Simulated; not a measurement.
ScBi under pressure

Method: DFT PBE, scalar-relativistic, plane waves, PAW. Settings: 420 eV cutoff, 12×12×12 k-mesh, Gaussian smearing of 0.10 eV, no spin polarisation.

Reference structure (relaxed):

```xyz
2
Lattice="0.0000 3.0158 3.0158 3.0158 0.0000 3.0158 3.0158 3.0158 0.0000" Properties=species:S:1:pos:R:3 pbc="T T T"
Sc    3.0158    3.0158    3.0158
Bi    0.0000    0.0000    0.0000
```

Cell and atoms are relaxed at each pressure within the symmetry of the start, at zero temperature, so transitions that lower the symmetry aren't seen. The k-mesh given is that at zero pressure and may differ at others. a, b and c are the lengths of the cell vectors above.

Spin–orbit coupling is left out, which can shift energies with elements as heavy as these.

```tsv
P (GPa)	V (Å³/atom)	V/V0	a (Å)	b (Å)	c (Å)
-2	28.47	1.038	4.318	4.318	4.318
0	27.43	1.000	4.265	4.265	4.265
2	26.57	0.969	4.220	4.220	4.220
5	25.48	0.929	4.162	4.162	4.162
10	24.07	0.878	4.083	4.083	4.083
20	22.06	0.804	3.966	3.966	3.966
40	19.54	0.712	3.809	3.809	3.809
```

(1) What bulk modulus and pressure derivative fit these points?

Answers

(1) A third-order Birch–Murnaghan fit gives B0 = 59 GPa and B0' = 4.1.

Cost: 7 of the runs behind this (inputs of 2 atoms) took 9.9 to 24 s of wall time each (median 12 s), on one thread of Arm Neoverse N1 (where recorded). For example: PBE cell relaxation, 24 s. Some hosts were shared, and the program was a development build.
